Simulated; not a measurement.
Calculated with an electronic-structure code: Sr2ZnWO6, relaxation

Run with:

```bash
dft run input.yaml --threads 2 --pin off --max-ram 3584MiB --backend cpu --events-out ev --progress --plain --runs-dir out
```

Input:

```yaml
crystal:
  lattice:
    - [0.0, 3.972989, 3.972989]
    - [3.972989, 0.0, 3.972989]
    - [3.972989, 3.972989, 0.0]
  atoms:
    - { symbol: Zn, position: [0.5, 0.5, 0.5] }
    - { symbol: W, position: [0.0, 0.0, 0.0] }
    - { symbol: O, position: [0.725, 0.275, 0.275] }
    - { symbol: O, position: [0.275, 0.725, 0.275] }
    - { symbol: O, position: [0.275, 0.725, 0.725] }
    - { symbol: O, position: [0.725, 0.275, 0.725] }
    - { symbol: O, position: [0.275, 0.275, 0.725] }
    - { symbol: O, position: [0.725, 0.725, 0.275] }
    - { symbol: Sr, position: [0.25, 0.25, 0.25] }
    - { symbol: Sr, position: [0.75, 0.75, 0.75] }
  symmetry: { tolerance: 0.0003 }
kpoints:
  mp_grid: { grid: [6, 6, 6], shift: [0, 0, 0] }
magnetization:
  spin_polarized: false
scf:
  occupations: { method: cold, width: 0.1223 }
  lower_state_search: "off"
hamiltonian:
  pseudopotentials: { kind: paw }
  xc: pbe
basis:
  ecutwfc: 420
  fft_grid_basis: typed
relax:
  max_steps: 40
  cell: { p_target: 0.0 }
  f_tol: 0.03
output:
  forces: true
  stress: true
  eigenvalues: true
  bader: true
  populations: true
  elf: true
  write_potential: true
  volumetric_format: npy
  dos:
    e_range: [-12, 8]
    de: 0.05
    projected: { site_lists: { O: [O], Sr: [Sr], W: [W], Zn: [Zn] } }
  write_density: true
checkpoint:
  read: saved_state
```

Origin of the cell: a database entry, scaled a little.

The saved state is a converged single point of the same cell.

Steps («new basis» is an SCF on plane waves selected anew at the same cell):

```csv
step,ΔF (meV/atom),max force component (eV/Å),P (GPa),volume (Å³),SCF iterations,step was
1,0.0,9.072,4.34,125.42,5,accepted
2,-594.5,2.075,29.61,109.91,8,accepted
3,-772.3,1.040,-0.72,127.71,7,accepted
4,-780.0,0.299,1.88,128.06,6,accepted
5,-780.7,0.012,0.22,128.86,5,accepted
6,-780.6,0.004,0.03,129.05,4,accepted
7,-782.3,0.004,0.22,129.05,7,new basis
8,-782.2,0.000,0.01,129.25,4,accepted
9,-782.3,0.000,0.01,129.25,6,new basis
```

Step 1, with forces in eV/Å:

```xyz
10
Lattice="0.000 3.973 3.973 3.973 0.000 3.973 3.973 3.973 0.000" Properties=species:S:1:pos:R:3:forces:R:3 pbc="T T T" step=1
Zn    3.973    3.973    3.973    0.000    0.000    0.000
W     0.000    0.000    0.000    0.000    0.000    0.000
O     2.185    3.973    3.973   -9.072    0.000    0.000
O     3.973    2.185    3.973    0.000   -9.072    0.000
O     5.761    3.973    3.973    9.072    0.000    0.000
O     3.973    5.761    3.973    0.000    9.072    0.000
O     3.973    3.973    2.185    0.000    0.000   -9.072
O     3.973    3.973    5.761    0.000    0.000    9.072
Sr    1.986    1.986    1.986    0.000    0.000    0.000
Sr    5.959    5.959    5.959    0.000    0.000    0.000
```

Step 2, with forces in eV/Å:

```xyz
10
Lattice="0.000 3.802 3.802 3.802 0.000 3.802 3.802 3.802 0.000" Properties=species:S:1:pos:R:3:forces:R:3 pbc="T T T" step=2
Zn    3.802    3.802    3.802    0.000    0.000    0.000
W     0.000    0.000    0.000    0.000    0.000    0.000
O     1.904    3.802    3.802   -2.075    0.000    0.000
O     3.802    1.904    3.802    0.000   -2.075    0.000
O     5.700    3.802    3.802    2.075    0.000    0.000
O     3.802    5.700    3.802    0.000    2.075    0.000
O     3.802    3.802    1.904    0.000    0.000   -2.075
O     3.802    3.802    5.700    0.000    0.000    2.075
Sr    1.901    1.901    1.901    0.000    0.000    0.000
Sr    5.703    5.703    5.703    0.000    0.000    0.000
```

Step 3, with forces in eV/Å:

```xyz
10
Lattice="0.000 3.997 3.997 3.997 0.000 3.997 3.997 3.997 0.000" Properties=species:S:1:pos:R:3:forces:R:3 pbc="T T T" step=3
Zn    3.997    3.997    3.997    0.000    0.000    0.000
W     0.000    0.000    0.000    0.000    0.000    0.000
O     1.948    3.997    3.997   -1.040    0.000    0.000
O     3.997    1.948    3.997    0.000   -1.040    0.000
O     6.046    3.997    3.997    1.040    0.000    0.000
O     3.997    6.046    3.997    0.000    1.040    0.000
O     3.997    3.997    1.948    0.000    0.000   -1.040
O     3.997    3.997    6.046    0.000    0.000    1.040
Sr    1.999    1.999    1.999    0.000    0.000    0.000
Sr    5.996    5.996    5.996    0.000    0.000    0.000
```

Step 4, with forces in eV/Å:

```xyz
10
Lattice="0.000 4.001 4.001 4.001 0.000 4.001 4.001 4.001 0.000" Properties=species:S:1:pos:R:3:forces:R:3 pbc="T T T" step=4
Zn    4.001    4.001    4.001    0.000    0.000    0.000
W     0.000    0.000    0.000    0.000    0.000    0.000
O     1.916    4.001    4.001    0.299    0.000    0.000
O     4.001    1.916    4.001    0.000    0.299    0.000
O     6.085    4.001    4.001   -0.299    0.000    0.000
O     4.001    6.085    4.001    0.000   -0.299    0.000
O     4.001    4.001    1.916    0.000    0.000    0.299
O     4.001    4.001    6.085    0.000    0.000   -0.299
Sr    2.000    2.000    2.000    0.000    0.000    0.000
Sr    6.001    6.001    6.001    0.000    0.000    0.000
```

Step 5, with forces in eV/Å:

```xyz
10
Lattice="0.000 4.009 4.009 4.009 0.000 4.009 4.009 4.009 0.000" Properties=species:S:1:pos:R:3:forces:R:3 pbc="T T T" step=5
Zn    4.009    4.009    4.009    0.000    0.000    0.000
W     0.000    0.000    0.000    0.000    0.000    0.000
O     1.926    4.009    4.009   -0.012    0.000    0.000
O     4.009    1.926    4.009    0.000   -0.012    0.000
O     6.092    4.009    4.009    0.012    0.000    0.000
O     4.009    6.092    4.009    0.000    0.012    0.000
O     4.009    4.009    1.926    0.000    0.000   -0.012
O     4.009    4.009    6.092    0.000    0.000    0.012
Sr    2.004    2.004    2.004    0.000    0.000    0.000
Sr    6.013    6.013    6.013    0.000    0.000    0.000
```

Step 7, with forces in eV/Å:

```xyz
10
Lattice="0.000 4.011 4.011 4.011 0.000 4.011 4.011 4.011 0.000" Properties=species:S:1:pos:R:3:forces:R:3 pbc="T T T" step=7
Zn    4.011    4.011    4.011    0.000    0.000    0.000
W     0.000    0.000    0.000    0.000    0.000    0.000
O     1.926    4.011    4.011   -0.004    0.000    0.000
O     4.011    1.926    4.011    0.000   -0.004    0.000
O     6.096    4.011    4.011    0.004    0.000    0.000
O     4.011    6.096    4.011    0.000    0.004    0.000
O     4.011    4.011    1.926    0.000    0.000   -0.004
O     4.011    4.011    6.096    0.000    0.000    0.004
Sr    2.005    2.005    2.005    0.000    0.000    0.000
Sr    6.016    6.016    6.016    0.000    0.000    0.000
```

Step 9, with forces in eV/Å:

```xyz
10
Lattice="0.000 4.013 4.013 4.013 0.000 4.013 4.013 4.013 0.000" Properties=species:S:1:pos:R:3:forces:R:3 pbc="T T T" step=9
Zn    4.013    4.013    4.013    0.000    0.000    0.000
W     0.000    0.000    0.000    0.000    0.000    0.000
O     1.926    4.013    4.013    0.000    0.000    0.000
O     4.013    1.926    4.013    0.000    0.000    0.000
O     6.100    4.013    4.013    0.000    0.000    0.000
O     4.013    6.100    4.013    0.000    0.000    0.000
O     4.013    4.013    1.926    0.000    0.000    0.000
O     4.013    4.013    6.100    0.000    0.000    0.000
Sr    2.007    2.007    2.007    0.000    0.000    0.000
Sr    6.020    6.020    6.020    0.000    0.000    0.000
```

* Free energy lowered by: 782.3 meV/atom
* Volume change: 3.05 %
* Final pressure: 0.01 GPa
* Relaxation steps listed: 9
* Formation energy (elements under the same functional, gases as molecules, uncorrected): -2.430 eV/atom

Caveats: no spin-orbit coupling, though heavy elements are present; the relaxation held the start's symmetry, so the end may be a saddle point.

The run took 57 s on 2 threads of Intel(R) Xeon(R) 6975P-C (Granite Rapids), with other jobs on the host, peak memory 0.56 GiB, from a saved density.
